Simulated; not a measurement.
# Ca on a Zn site in ZnS

Computed with a plane-wave PAW code (scalar-relativistic, PAW set soft_2): PBE, no spin polarisation, 420 eV cutoff, k-mesh 2×2×2 shifted by half a step.

The relaxed host crystal (Kohn–Sham gap 2.02 eV):

```
Zn S
1.0
     0.00000    2.72118    2.72118
     2.72118    0.00000    2.72118
     2.72118    2.72118    0.00000
Zn S
1 1
Direct
  0.00000 0.00000 0.00000
  0.25000 0.25000 0.25000
```

Supercell of 32 atoms, rows of the matrix [[-1,-1,3],[-1,-1,-1],[3,-1,-1]] times the cell vectors; Ca on a Zn site at (0.000, 0.000, 0.000) in fractions of the cell above. Atoms are relaxed at the host's cell.

Distances from the Ca atom (Å), by shell of the perfect crystal:

```csv
shell,perfect crystal,"relaxed, charge 0"
4 S,2.36,2.62
```

| charge | gap of the cell on the mesh (eV) | carriers |
| --- | --- | --- |
| 0 | 3.61 | none in the bands |

On this mesh the host's own supercell has a gap of 3.59 eV.

Formation energy of the neutral defect: -1.54 eV, taking atoms from and to the elements' standard states (no corrections for gases), so it belongs to those chemical potentials alone.

A negative value doesn't mean that the atoms enter by themselves: with the elements as reservoirs, compounds of them would form first.

Caveats: semilocal functionals make gaps too small, which shifts levels too; small supercell, so energies and levels can be off by tenths of an eV; the atoms kept the symmetry of the start, so a distorted state could lie lower.

Calcium replaces zinc as an isovalent cation: both supply two valence electrons to the sulfide framework, so the neutral cell has no carriers in its bands. The main response is structural. The four Ca–S distances grow from 2.36 to 2.62 Å because Ca²⁺ is much larger than Zn²⁺, and the surrounding lattice must take up the resulting compression.

The negative formation energy relative to the elements probably reflects the strong, largely ionic bonding of electropositive calcium to sulfur, which outweighs both the strain and the loss of the sixfold coordination calcium has in rocksalt CaS.

The gaps of 3.61 and 3.59 eV are nearly equal, but this doesn't establish an unchanged fundamental gap. Both lie far above the host's 2.02 eV, as expected if the shifted mesh misses the zone centre, where ZnS has its direct gap and a strongly dispersive, s-like conduction-band minimum. Any effect of replacing Zn 4s character with higher-lying Ca states at that minimum therefore remains untested.

Run times: 4 of the runs behind this (inputs of 2 to 32 atoms) took 0.63 to 18 s of wall time each, on 8 threads of Arm Neoverse V2. Of these: PBE cell relaxation (2 atoms), 1.2 s; PBE single point (32 atoms), 5.4 s; PBE relaxation (32 atoms), 18 s. Launch command: `dft run input.yaml --threads 8 --pin off --max-ram 16384MiB --backend cpu --events-out ev --progress --plain --runs-dir out`. This isn't a like-for-like benchmark. The machines were shared, and the program was a development build.
